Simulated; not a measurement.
# Li2O (Fm-3m): band structure with r2SCAN

Aim: the band structure of Li2O with r2SCAN.

Program: an electronic-structure code. These are calculated values, not measurements. Logs are shortened: lines on timing, memory, paths and dates and some standing lists are left out, and cuts for length are marked.

## (1) Starting point

It takes space group Fm-3m (No. 225, cubic). Conventional cell: a = 4.654 Å, b = 4.654 Å, c = 4.654 Å, α = 90.00°, β = 90.00°, γ = 90.00°. O (site symmetry m-3m) is surrounded by 8 Li at 2.02 Å. Around Li (site symmetry -43m) lie 4 O at 2.02 Å.

The cell comes from a database or a generator and needn't be the stable form of this composition.

## (2) Band structure, r2SCAN

Input file input.yaml:

```yaml
crystal:
  lattice:
    - [0.0, 2.3268543819, 2.3268543819]
    - [2.3268543819, 0.0, 2.3268543819]
    - [2.3268543819, 2.3268543819, 0.0]
  atoms:
    - { symbol: O, position: [0.0, 0.0, 0.0] }
    - { symbol: Li, position: [0.25, 0.25, 0.25] }
    - { symbol: Li, position: [0.75, 0.75, 0.75] }
hamiltonian:
  xc: r2scan
  pseudopotentials: { kind: paw }
kpoints:
  mp_grid: { grid: [10, 10, 10] }
  band_path:
    path:
      - [[0.0, 0.0, 0.0], [0.5, 0.0, 0.5], [0.5, 0.25, 0.75], [0.375, 0.375, 0.75], [0.0, 0.0, 0.0], [0.5, 0.5, 0.5], [0.625, 0.25, 0.625], [0.5, 0.25, 0.75], [0.5, 0.5, 0.5], [0.375, 0.375, 0.75]]
      - [[0.625, 0.25, 0.625], [0.5, 0.0, 0.5]]
    npoints: 14
scf:
  occupations: { method: fermi_dirac, width: 0.05 }
  n_extra_bands: 7
output:
  forces: true
  stress: true
  eigenvalues: true
  fatbands: false
```

Potentials or basis: built-in PAW.

The run is started by

```console
dft run input.yaml --threads 2 --pin off --max-ram 5632MiB --backend cpu --events-out ev --progress --plain --runs-dir out
```

Output:

```text
Warning: RAYON_NUM_THREADS=2 ignored (pool sized by the plan → 2); use --threads N
scf.n_extra_bands = 7 over 6 filled bands (N_el = 12.0): the run solves 13 bands
Engine: dft, x86_64-unknown-linux-gnu
Pseudopotentials: kind: paw
Pseudopotential: O, paw, valence charge 6, recommended cutoff 500 eV (meta_gga), O.paw
Pseudopotential: Li, paw, valence charge 3, recommended cutoff 500 eV (meta_gga), Li.paw
Functional definition: r2SCAN
  parameter k0 = 0.174
  parameter k1 = 0.065
  parameter a1 = 4.9479
  exchange = r2scan_x(k0 = k0, k1 = k1, a1 = a1)
  correlation = r2scan_c
Crystal: 3 atoms, lattice volume = 25.196 Å³
Basis set: ecut = 500 eV, 609 PW (Γ), exchange–correlation on 96×96×96 points (64 copies of the dense FFT grid, shifted against one another)
Bands: 13, of which v1, the nominal top of the filled ones, is band 6 counted from 1 (5 counted from 0)
Symmetry: 48 space group operations
Space group: Fm-3m (ITA 225), of the structure as read, at distance tolerance 2.9e-5 Å
k-points: 47 of 1000
Non-local potential: O, projectors of the file, l = 0: 2, l = 1: 2, l = 2: 1
Non-local potential: Li, projectors of the file, l = 0: 3, l = 1: 2, l = 2: 1
PAW form: soft (Blöchl's): semilocal exchange-correlation on the pseudo side does not see the compensation charge
PAW frozen core: O, regenerated for the run's functional (the file was generated under x = pbe(κ = 0.804, μ = 0.2195149727645171), c = pbe(β = 0.06672455060314922))
PAW one-centre angular grid: O, 302 points (default); XC on 160 Gauss nodes
PAW one-centre angular grid: Li, 302 points (default); XC on 327 of its mesh's 2665 points in the sphere
Initial density: superposition of atomic densities (neutral atoms: chi_scale 0, normalization atom), corrected by the library's trained network
Initial wavefunctions: pseudopotential atomic-orbital guess
Functional: x = r2scan, c = r2scan; τ floored in thin density (d = 2e-4 eV/Å³)
SCF iter   1: F=—  HF=-982.090496 eV  |F-HF|=—  |Δ(HF+E_count)|=         —  Δρ=6.76e-3  dr2=1.30e-2  dr2_τ=5.69e-2  ethr=1.77e-3  ⟨swp⟩=5.3  Hψ=3169  notcnv=0  defer=49
preconditioner: auto → none  [insulator: Δε(μ)=5.779 eV  Ē_g=20.651 eV  σ=0.050 eV  W_gap=1.00  n_scr=8 (ndim 8)  ℏωp=20.9 eV  f_vac=0.000  D(μ)=0.00/eV (n_scr^D=0)  ε∞_Penn≈2.0]
SCF iter   2: F=—  HF=-982.179870 eV  |F-HF|=—  |Δ(HF+E_count)|=   8.94e-2  Δρ=5.34e-3  dr2=2.57e-3  dr2_τ=7.83e-4  ethr=1.09e-4  ⟨swp⟩=2.0  Hψ=1509  notcnv=0  defer=89
SCF iter   3: F=—  HF=-982.179583 eV  |F-HF|=—  |Δ(HF+E_count)|=   2.87e-4  Δρ=1.76e-3  dr2=5.80e-4  dr2_τ=4.63e-5  ethr=2.14e-5  ⟨swp⟩=2.2  Hψ=783  notcnv=0  defer=89
SCF iter   4: F=—  HF=-982.179523 eV  |F-HF|=—  |Δ(HF+E_count)|=   5.94e-5  Δρ=6.15e-4  dr2=4.66e-5  dr2_τ=4.69e-6  ethr=4.83e-6  ⟨swp⟩=1.0  Hψ=522  notcnv=0  defer=89
SCF iter   5: F=—  HF=-982.179520 eV  |F-HF|=—  |Δ(HF+E_count)|=   3.30e-6  Δρ=1.40e-4  dr2=1.36e-6  dr2_τ=3.14e-7  ethr=3.88e-7  ⟨swp⟩=1.0  Hψ=524  notcnv=0  defer=89
SCF iter   6: F=-982.179520 eV  HF=-982.179520 eV  |F-HF|=1.96e-8  |Δ(HF+E_count)|=   2.22e-7  Δρ=2.35e-5  dr2=3.98e-8  dr2_τ=6.19e-9  ethr=8.33e-10  ⟨swp⟩=6.3  Hψ=2794  notcnv=0
SCF 1 converged in 6 iterations: F = -982.179520 eV  dr2 = 3.98e-8
NSCF: frozen V_eff on 142 k-points
SCF converged after 6 iterations
Free energy (F): -982.179520 eV
Harris-Foulkes:  -982.179520 eV  (|F-HF|=1.96e-8)
Internal energy: -982.179520 eV  (E = F + TS)
E sigma→0 (E₀):  -982.179520 eV
Fermi energy:    5.251444 eV
--- Per-component energies (eV) ---
  E_band       = -187.082588
  E_kinetic    = 223.267982
  E_local      = -574.662516  (includes V_loc(G=0)·N_el)
  E_nonlocal   = -18.911250
  E_hartree    = 190.965057
  E_xc         = -96.478890
  E_vxc        = -139.027929  (∫ρ·V_xc dr)
  E_paw        = -203.613819  (= ΣΔE_a)
  E_vpaw       = -68.763057  (= ΣTr[D̂ρ^β])
  E_aug_tail   = 0.000977  (compensation charges beyond the density's cutoff)
  E_vtau       = 9.081835  (kinetic-family band-sum trace: ∫τ·v_τ [+ j·A + Jᵃ·Aᵃ] dr)
  E_ewald      = -502.715121
  E_core_change = -0.031941  (= ΣΔE_core)
  E_smearing   = -0.000000  (= −TS)
  E_closure    = 0.000000  (closes the sum)
  Σ components = -982.179520   (vs F -982.179520, Δ=0.00e0)
--- Forces (eV/Å), atoms counted from 1 ---
  atom   1  O     -0.00000000     0.00000000     0.00000000
  atom   2  Li     0.00000000     0.00000000     0.00000000
  atom   3  Li     0.00000000    -0.00000000    -0.00000000
  max |Σ_I F_I| component: 7.40e-17 eV/Å
--- Stress (GPa, compression-positive) ---
       -4.133759       0.000000      -0.000000
        0.000000      -4.133759       0.000000
        0.000000       0.000000      -4.133759
  P = ⅓ Tr σ = -4.1338 GPa (-41.338 kbar)
--- Band table (eV; the first three rows and the last of 47) ---
  k-point 0: bands = ["-41.8356", "-41.5400", "-13.9864", "2.3806", "2.3806", "2.3806", "8.1766", "15.3057", "15.3057", "15.3057", "22.2754", "22.2754", "22.2754"]
  k-point 1: bands = ["-41.8271", "-41.5461", "-13.9674", "2.0525", "2.3356", "2.3356", "8.4580", "15.3036", "15.4490", "15.4490", "21.2026", "21.2026", "22.5991"]
  k-point 2: bands = ["-41.8030", "-41.5642", "-13.9161", "1.2923", "2.2223", "2.2223", "9.1755", "15.1693", "15.6985", "15.6985", "20.2072", "20.2072", "23.4772"]
  k-point 46: bands = ["-41.6860", "-41.6563", "-13.7128", "0.6911", "0.8734", "0.9564", "9.8834", "13.9850", "17.1932", "17.5344", "20.6483", "22.6250", "25.8890"]
```

Run time: 1.1 s. Hardware: 2 threads of Intel Xeon 6975P-C (Granite Rapids), shared host; peak memory 0.46 GiB.

Results:

```yaml
Free_energy: -982.1795 eV
Pressure: -4.1 GPa
Band_gap_on_the_k_mesh: 5.65 eV, indirect (least direct gap 5.80 eV)
Band_gap_along_the_path: 5.65 eV, indirect (least direct gap 5.80 eV)
```

Levels at the corners of the path, in eV from the valence-band top:
```tsv
point	band 2	band 3	band 4	band 5	band 6	band 7	band 8	band 9	band 10	band 11
Γ	-43.92	-16.37	0.00	0.00	0.00	5.80	12.93	12.93	12.93	19.89
X	-44.00	-16.10	-1.60	-1.33	-1.33	5.65	14.48	14.48	15.58	16.62
W	-44.05	-16.09	-1.72	-1.47	-1.47	7.81	11.22	14.98	14.98	19.17
K	-44.03	-16.10	-1.94	-1.50	-1.04	7.21	12.40	14.20	15.18	17.70
Γ	-43.92	-16.37	0.00	0.00	0.00	5.80	12.93	12.93	12.93	19.89
L	-44.06	-16.15	-2.70	-0.43	-0.43	9.91	10.49	12.92	12.92	18.93
U	-44.03	-16.10	-1.94	-1.50	-1.04	7.21	12.40	14.20	15.18	17.70
W	-44.05	-16.09	-1.72	-1.47	-1.47	7.81	11.22	14.98	14.98	19.17
L	-44.06	-16.15	-2.70	-0.43	-0.43	9.91	10.49	12.92	12.92	18.93
K	-44.03	-16.10	-1.94	-1.50	-1.04	7.21	12.40	14.20	15.18	17.70
U	-44.03	-16.10	-1.94	-1.50	-1.04	7.21	12.40	14.20	15.18	17.70
X	-44.00	-16.10	-1.60	-1.33	-1.33	5.65	14.48	14.48	15.58	16.62
```

Caveat: the PAW data sets come from PBE, with cores solved anew for the run's functional, which leaves a small shift of forces and pressure.
